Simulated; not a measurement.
## Axial (c/a) deformation path in CdTe

Theory: DFT PBEsol, scalar-relativistic, plane waves, PAW. The runs took a 420 eV cutoff, a Γ-centred 9×9×6 mesh and Gaussian smearing (0.05 eV). Spin–orbit coupling is left out, which matters for the heavy elements here. No spin polarisation. Energies are free energies at this smearing, counted from the undisturbed cell; pressure is positive in compression.

Zero of the scan (as given, not relaxed at this level; it stands at -1.3 GPa; this wurtzite form isn't the usual structure):

```xyz
4
Lattice="4.6333 0.0000 0.0000 -2.3166 4.0125 0.0000 0.0000 0.0000 7.6024" Properties=species:S:1:pos:R:3 pbc="T T T"
Cd    0.0000    2.6750    0.0028
Cd    2.3166    1.3375    3.8040
Te    0.0000    2.6750    2.8481
Te    2.3166    1.3375    6.6494
```

At fixed volume and fractional coordinates, lengths along (0.000, 0.000, 1.000) are scaled against those across it; ρ is that ratio over its starting value.

```tsv
ρ	ΔE (meV/atom)	pressure (GPa)	gap on the mesh (eV)
0.850	158.0	1.0	0.77
0.920	37.5	-0.7	0.65
0.960	8.5	-1.1	0.62
1.000	0.0	-1.3	0.59
1.100	40.1	-0.7	0.49
1.200	?	0.7	?
```

Question: Give the withheld values.

Answer: ΔE (meV/atom) at ρ = 1.200: 132.9; gap on the mesh (eV) at ρ = 1.200: 0.32.

Cost: 6 of the runs behind this (PBEsol single point; inputs of 4 atoms) took 14 to 19 s of wall time each (median 17 s), on one thread (processor not recorded). Launch command: `dft run input.yaml --threads 1 --pin off --max-ram 1228MiB --backend cpu --events-out ev --progress --plain --runs-dir out`. The program was a development build.
